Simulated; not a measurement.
# MgTe: single point with PBE

Crystal: MgTe.

```xyz
4
Lattice="4.5200 0.0000 0.0000 -2.2600 3.9144 0.0000 0.0000 0.0000 7.3300" Properties=species:S:1:pos:R:3 pbc="T T T"
Te    2.2600    1.3048    6.4870
Te    0.0000    2.6096    2.8220
Mg    2.2600    1.3048    3.6650
Mg    0.0000    2.6096    0.0000
```

```
Program             : unnamed code
Task                : single point
Functional          : PBE
Potentials or basis : built-in PAW
Cutoff              : 420 eV (not typed: the program's choice for these potentials)
k mesh              : 7 × 7 × 4
Occupations         : gaussian, width 0.029 eV
Spin                : no spin polarisation
```

- Pressure: 2.4 GPa
- Largest force: 0.233 eV/Å
- Band gap on the k mesh: 2.56 eV, direct

Forces in eV/Å, atoms in the order of the input:
```
Te   0.000  0.000 -0.233
Te   0.000  0.000 -0.233
Mg   0.000  0.000  0.233
Mg   0.000  0.000  0.233
```

Stress tensor (GPa, compression positive):
```
2.87 0.00 0.00
0.00 2.87 0.00
0.00 0.00 1.49
```

Levels at points of the mesh, in eV from the valence-band top:
| k point | band 23 | band 24 | band 25 | band 26 | band 27 | band 28 | band 29 | band 30 |
| --- | --- | --- | --- | --- | --- | --- | --- | --- |
| (0.00, 0.00, 0.00) | -0.65 | -0.15 | -0.15 | 0.00 | 2.56 | 2.92 | 5.22 | 5.22 |
| (0.00, 0.00, -0.50) | -0.42 | -0.42 | -0.42 | -0.42 | 3.46 | 3.46 | 5.46 | 5.46 |

Wall time 4.6 s on 2 threads of Arm Neoverse V2, on a shared host, peak memory 0.37 GiB.

Caveat: odd divisions of the mesh miss points on the zone boundary, where band edges often lie, so the gap on the mesh can be too wide; spin-orbit coupling is left out, which moves the levels of the heavy elements.
